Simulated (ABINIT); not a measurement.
## BW in ABINIT: the effect of potentials

Crystal: BW.

```xyz
4
Lattice="1.5809 -4.2411 0.0000 1.5809 4.2411 0.0000 0.0000 0.0000 3.0951" Properties=species:S:1:pos:R:3 pbc="T T T"
W     1.5809    3.0145    0.7738
W     1.5809   -3.0145    2.3213
B     1.5809    0.5176    0.7738
B     1.5809   -0.5176    2.3213
```

The cell comes from a database or a generator and needn't be the stable form of this composition.

Alike in all runs:

- Program: ABINIT 10.8.3 (patched build)
- Task: single point
- Functional: PBEsol
- k mesh: 9 × 9 × 9
- Occupations: fermi-dirac, width 0.05 eV
- Spin: no spin polarisation

**Question.** One run gave: pressure -3.8 GPa; largest force 0.04 eV/Å. Which potentials did it use?
A. JTH PAW PBE v2.0
B. PseudoDojo NC SR PBEsol v0.4 stringent
C. PseudoDojo NC SR PBEsol v0.4.1 standard

**Answer.** A.

| potentials | cutoff | pressure (GPa) | largest force (eV/Å) |
| --- | --- | --- | --- |
| PseudoDojo NC SR PBEsol v0.4.1 standard | 1034 eV | -3.4 | 0.05 |
| PseudoDojo NC SR PBEsol v0.4 stringent | 1034 eV | -3.4 | 0.05 |
| JTH PAW PBE v2.0 | 435 eV | -3.8 | 0.04 |

Caveats: the PAW data sets were made with another functional, which shifts forces and pressure a little (some runs).

Time and hardware: 3 timed runs behind this (PBEsol single point; inputs of 4 atoms) took 66 s to 4.4 min of wall time each, on one thread of Intel Xeon 6975P-C (Granite Rapids). Launch command: `abinit run.abi > log 2>&1`. The hosts were shared, so the times are rough.
